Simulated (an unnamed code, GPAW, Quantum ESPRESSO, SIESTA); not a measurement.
**One calculation of TiPd, 5 ways**

```xyz
2
Lattice="2.8147 0.0000 0.0000 0.0000 2.8147 0.0000 0.0000 0.0000 3.8658" Properties=species:S:1:pos:R:3 pbc="T T T"
Pd    1.4074    1.4074    1.9329
Ti    0.0000    0.0000    0.0000
```

The cell comes from a database or a generator and needn't be the stable form of this composition.

Alike in all runs: task band structure; functional PBEsol; k mesh 9 × 9 × 7; occupations fermi-dirac, width 0.05 eV; no spin polarisation; no spin-orbit coupling. Pressure is positive in compression and, in plane waves, holds the error of the finite cutoff, which the unnamed code's Pulay term estimates and takes out.

```json
{"program and potentials": "SIESTA, files PseudoDojo sr-pbesol-0.4.1-standard, DZP (energy shift 0.003 Ry; two zetas on semicore shells)", "plane-wave cutoff (eV)": "-", "notes": "atomic basis; 15 valence electrons an atom on average", "pressure (GPa)": "-3.77"}
{"program and potentials": "unnamed code, PAW datasets made for the crystal", "plane-wave cutoff (eV)": "260", "notes": "7 valence electrons an atom on average", "pressure (GPa)": "-4.00"}
{"program and potentials": "GPAW, PAW data sets generated for this functional", "plane-wave cutoff (eV)": "600", "notes": "14 valence electrons an atom on average", "pressure (GPa)": "-3.93"}
{"program and potentials": "unnamed code, all-electron LAPW, scalar-relativistic", "plane-wave cutoff (eV)": "-", "notes": "-", "pressure (GPa)": "-4.00"}
{"program and potentials": "Quantum ESPRESSO, GBRV 1.5 PBEsol", "plane-wave cutoff (eV)": "612", "notes": "14 valence electrons an atom on average", "pressure (GPa)": "-4.01"}
```

The pressure spans -4.01 (Quantum ESPRESSO, GBRV 1.5 PBEsol) to -3.77 GPa (SIESTA, files PseudoDojo sr-pbesol-0.4.1-standard, DZP (energy shift 0.003 Ry; two zetas on semicore shells)), with all-electron results at -4.00. Rows in atomic bases carry the error of their basis and grid, which can be large.

Differences between rows come from potentials, basis sets and numerical settings, since the functional is the same but for its coding. Runs on potential files found faulty are left out.

Wall times with 2 atoms in the input: PBEsol band structure in the unnamed code (2 runs), 11 to 26 s each on one thread. The hosts were shared with other jobs. The unnamed code was a development build. Quantum ESPRESSO was version 7.5.
